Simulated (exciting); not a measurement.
AgAu: single point with PBEsol

Crystal: AgAu.

```
Au Ag
1.0
     2.93517    0.00000    0.00000
    -1.46758    2.54193    0.00000
     0.00000    0.00000    4.69691
Au Ag
1 1
Direct
  0.66667 0.33333 0.00000
  0.00000 0.00000 0.50000
```

The cell comes from a database or a generator and needn't be the stable form of this composition.

```yaml
Program: exciting sodium
Task: single point
Functional: PBEsol
Potentials_or_basis: all-electron LAPW+lo, shipped species files, valence relativity iora*
rgkmax: 9
k_mesh: 10 × 10 × 6
Occupations: fermi-dirac, width 0.05 eV
Spin: no spin polarisation
```

```
Band gap on the k mesh                            : none (metal or under the smearing width)
All electrons inside the program's atomic spheres : Au 76.74; Ag 45.23 (radii Au 2.3, Ag 2.3 bohr)
```

Levels at points of the mesh, in eV from the Fermi level:
| k point | band 21 | band 22 | band 23 | band 24 | band 25 | band 26 | band 27 | band 28 | band 29 | band 30 |
| --- | --- | --- | --- | --- | --- | --- | --- | --- | --- | --- |
| (0.00, 0.00, 0.00) | -4.06 | -3.85 | -3.85 | -2.41 | -2.41 | -0.41 | 3.58 | 14.74 | 17.08 | 17.31 |
| (0.50, 0.00, 0.00) | -3.58 | -2.79 | -2.20 | -1.79 | 0.12 | 1.38 | 6.41 | 7.25 | 8.55 | 10.00 |
| (0.00, 0.00, 0.50) | -4.42 | -4.39 | -3.10 | -3.10 | -2.60 | -2.60 | 11.19 | 11.88 | 14.74 | 15.57 |
| (0.50, 0.00, 0.50) | -2.82 | -2.73 | -2.43 | -1.78 | 0.52 | 0.73 | 3.36 | 4.95 | 12.93 | 13.62 |

Wall time 3.3 min on 1 thread of AMD EPYC 7R43 64-Core Processor (Zen 3), on a shared host, peak memory 0.13 GiB.

Caveat: the log's total energy holds no entropy term; the free energy is that total less TS from the occupations; the basis of Au and Ba changes in steps between geometries, so energy differences can be off by several meV. Spin-orbit coupling is left out, which matters for the levels of Au.
